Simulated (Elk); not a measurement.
**ScRu: Fourier components of the all-electron density**

```xyz
2
Lattice="3.2030 0.0000 0.0000 0.0000 3.2030 0.0000 0.0000 0.0000 3.2030" Properties=species:S:1:pos:R:3 pbc="T T T"
Sc    1.6015    1.6015    1.6015
Ru    0.0000    0.0000    0.0000
```

Atoms are numbered in the order listed.

The conventional cell has a = 3.203 Å, b = 3.203 Å, c = 3.203 Å, α = 90.00°, β = 90.00°, γ = 90.00°. Sc (atom 1) has 8 Ru at 2.77 Å as nearest neighbours. Ru (atom 2) is surrounded by 8 Sc at 2.77 Å.

The cell comes from COD entry 1523180, which wasn't checked; take it as a given geometry.

Spin polarisation is left out, and whether a magnetic state lies lower isn't shown here.

Computed with Elk 11.2.3 with local patches, DFT, PBE, all-electron APW+lo, Dirac cores, scalar-relativistic bands.

Settings: a Γ-centred 9×9×9 k mesh, Fermi–Dirac smearing of 0.0816 eV, R·Kmax = 8 on the mean sphere radius, lmax = 10, no spin polarisation; no run of a second program bears this one out, and levels, gaps and moments can depend on Elk's basis and start.

|F| is in electrons for the cell listed above (2 atoms), for atoms at rest (no thermal factor, no anomalous dispersion); h k l refer to that cell's reciprocal vectors, one member of each set of equal d and |F|.

| h k l | count | d (Å) | sin θ/λ (1/Å) | F modulus (e) |
| --- | --- | --- | --- | --- |
| 1 0 0 | 6 | 3.2030 | 0.156 | 21.08 |
| 0 1 -1 | 12 | 2.2649 | 0.221 | 48.16 |
| 1 1 -1 | 8 | 1.8493 | 0.270 | 18.01 |
| 2 0 0 | 6 | 1.6015 | 0.312 | 41.25 |
| 1 0 2 | 24 | 1.4324 | 0.349 | 16.42 |
| 1 1 2 | 24 | 1.3076 | 0.382 | ? |
| 0 2 -2 | 12 | 1.1324 | 0.442 | ? |
| 1 2 -2 | 24 | 1.0677 | 0.468 | 14.57 |
| 0 3 0 | 6 | 1.0677 | 0.468 | 14.38 |
| 3 0 -1 | 24 | 1.0129 | 0.494 | 31.62 |
| 3 1 1 | 24 | 0.9657 | 0.518 | 13.78 |
| 2 -2 2 | 8 | 0.9246 | 0.541 | 30.08 |
| 2 3 0 | 24 | 0.8884 | 0.563 | 13.22 |
| 1 -2 -3 | 48 | 0.8560 | 0.584 | ? |
| 0 4 0 | 6 | 0.8007 | 0.624 | 27.28 |
| 2 -2 -3 | 24 | 0.7768 | 0.644 | 12.27 |
| 4 0 1 | 24 | 0.7768 | 0.644 | 12.13 |
| 4 1 -1 | 24 | 0.7550 | 0.662 | 26.37 |
| 3 3 0 | 12 | 0.7550 | 0.662 | 26.48 |
| 3 3 1 | 24 | 0.7348 | 0.680 | 11.81 |
| 2 4 0 | 24 | 0.7162 | 0.698 | 25.55 |
| 2 4 -1 | 48 | 0.6990 | 0.715 | 11.38 |
| 2 -3 3 | 24 | 0.6829 | 0.732 | 24.87 |
| 2 -4 -2 | 24 | 0.6538 | 0.765 | 24.12 |
| 3 4 0 | 24 | 0.6406 | 0.781 | 10.67 |
| 5 0 0 | 6 | 0.6406 | 0.781 | 10.59 |
| 3 -4 -1 | 48 | 0.6282 | 0.796 | 23.46 |
| 5 0 -1 | 24 | 0.6282 | 0.796 | 23.36 |
| 1 1 5 | 24 | 0.6164 | 0.811 | 10.29 |
| 3 -3 3 | 8 | 0.6164 | 0.811 | 10.38 |

(1) Fill in the row 1 1 2.

(2) Fill in the row 1 -2 -3.

(3) Fill in the row 0 2 -2.

(4) What is F(000)?

Results:

(1) |F| = 37.09 e.

(2) |F| = 28.62 e.

(3) |F| = 34.02 e.

(4) The number of electrons in the cell, 65.

Run time: the Elk run behind this (2 atoms in its input) took 33 s on one thread (processor not recorded).
